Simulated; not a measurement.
# NaInSe2: LAPW beside PAW

Aim: solve NaInSe2 at one geometry with full-potential LAPW, PAW with frozen cores and all-electron PAW on datasets made for the crystal, and see where they agree.

Program: an electronic-structure code. Level of theory: DFT r²SCAN, scalar-relativistic. These are calculated values, not measurements.

## (1) Starting point

Symmetry: R-3m, No. 166, trigonal system. The conventional cell has a = 3.997 Å, b = 3.997 Å, c = 20.858 Å, α = 90.00°, β = 90.00°, γ = 120.00°. Na (site symmetry -3m) is surrounded by 6 Se at 3.01 Å. Around In (site symmetry -3m) lie 6 Se at 2.78 Å. Around Se (site symmetry 3m) lie 3 In at 2.78 Å and 3 Na at 3.01 Å.

Coordinates:

```xyz
4
Lattice="1.9984 1.1538 6.9527 -1.9984 1.1538 6.9527 0.0000 -2.3076 6.9527" Properties=species:S:1:pos:R:3 pbc="T T T"
Na    0.0000    0.0000   10.4290
In    0.0000    0.0000    0.0000
Se    0.0000    0.0000   15.4504
Se    0.0000    0.0000    5.4076
```

Structure from a Materials Project entry, not relaxed further.

Atoms are numbered in the order of the input: Na1, In2, Se3, Se4.

## (2) Full-potential LAPW

input.yaml

```yaml
crystal:
  lattice:
    - [1.9984281123, 1.1537930086, 6.9526914879]
    - [-1.9984281123, 1.1537930086, 6.9526914879]
    - [0.0, -2.3075860172, 6.9526914879]
  atoms:
    - { symbol: Na, position: [0.5, 0.5, 0.5] }
    - { symbol: In, position: [0.0, 0.0, 0.0] }
    - { symbol: Se, position: [0.74074183, 0.74074183, 0.74074183] }
    - { symbol: Se, position: [0.25925817, 0.25925817, 0.25925817] }
kpoints:
  mp_grid: { grid: [7, 7, 7] }
  band_path:
    path:
      - [0.0, 0.0, 0.0]
      - [0.5, 0.5, 0.5]
      - [0.8149739272, 0.1850260728, 0.5]
      - [0.5, -0.1850260728, 0.1850260728]
      - [0.5, 0.0, 0.0]
      - [0.0, 0.0, 0.0]
      - [0.3425130364, -0.3425130364, 0.0]
      - [0.6574869636, 0.0, 0.3425130364]
      - [0.5, 0.0, 0.5]
    npoints: 8
scf:
  occupations: { method: fermi_dirac, width: 0.03 }
hamiltonian:
  xc: r2scan
  pseudopotentials: { kind: all_electron, lapw: { basis_error: 0.0005 } }
output:
  forces: true
  stress: true
  eigenvalues: true
  populations: true
  dos: { projected: true, de: 0.2, e_range: [-14, 8] }
```

The run is started by

```console
$ dft run input.yaml --threads 1 --pin off --max-ram 4096MiB --backend cpu --events-out ev --progress --plain --runs-dir out
```

## (3) PAW with frozen cores

Edit input.yaml of step 2 so:

```diff
@@ -28,3 +28,3 @@
   xc: r2scan
-  pseudopotentials: { kind: all_electron, lapw: { basis_error: 0.0005 } }
+  pseudopotentials: { kind: paw }
 output:
@@ -33,3 +33,9 @@
   eigenvalues: true
+  efg: { contact_densities: true }
   populations: true
+  bader: true
   dos: { projected: true, de: 0.2, e_range: [-14, 8] }
+  write_density: true
+  write_potential: true
+  elf: true
+  volumetric_format: npy
```

## (4) All-electron PAW on datasets made for the crystal

Edit input.yaml of step 3 so:

```diff
@@ -28,3 +28,3 @@
   xc: r2scan
-  pseudopotentials: { kind: paw }
+  pseudopotentials: { kind: all_electron, datasets: crystal }
 output:
@@ -34,8 +34 @@
   efg: { contact_densities: true }
-  populations: true
-  bader: true
-  dos: { projected: true, de: 0.2, e_range: [-14, 8] }
-  write_density: true
-  write_potential: true
-  elf: true
-  volumetric_format: npy
```

(Steps that only read results are left out.)

Q: Predict the outcome of this session. Wanted: pressure; gap; largest force; Bader charges; highest ELF.

The runs gave:

| quantity | value |
| --- | --- |
| pressure | LAPW -0.01, PAW -0.01, crystal datasets -0.01 GPa |
| gap (LAPW) | 1.49 eV |
| largest force | LAPW 0.022, PAW 0.023, crystal datasets 0.022 eV/Å |
| Bader charges (PAW) | Na1 +0.86, In2 +1.28, Se3 -1.07 e |
| highest ELF (PAW) | 0.84, 0.94 Å from Se |

In words: The pressure is within half a GPa of zero, so the volume is close to equilibrium at this level. A gap opens: 1.49 eV. It is the Kohn-Sham gap of a semilocal functional, which mostly lies below the gap found in experiment. Se 4p states make 95 % of the projected weight in the top eV of the valence band. The projection holds only the free atom's occupied shells (Na 3s, In 5s, In 5p, Se 4s, Se 4p in this range). The field gradient at Se3, the largest by crystal datasets, is -4.61 by PAW and -4.64 by crystal datasets (10²¹ V/m²), within 5 %. No spin–orbit coupling: at heavy atoms the gradients can be off by tens of per cent for that reason. In pressure, PAW differs from LAPW by less than 0.01 GPa and less than 0.01 eV in the gap. The forces differ by at most 1 meV/Å in a component, on a largest force of 0.022 eV/Å. LAPW took about 1.5 times as long as PAW (1.7 min against 66 s, on a shared host and with the outputs that each input asks for).
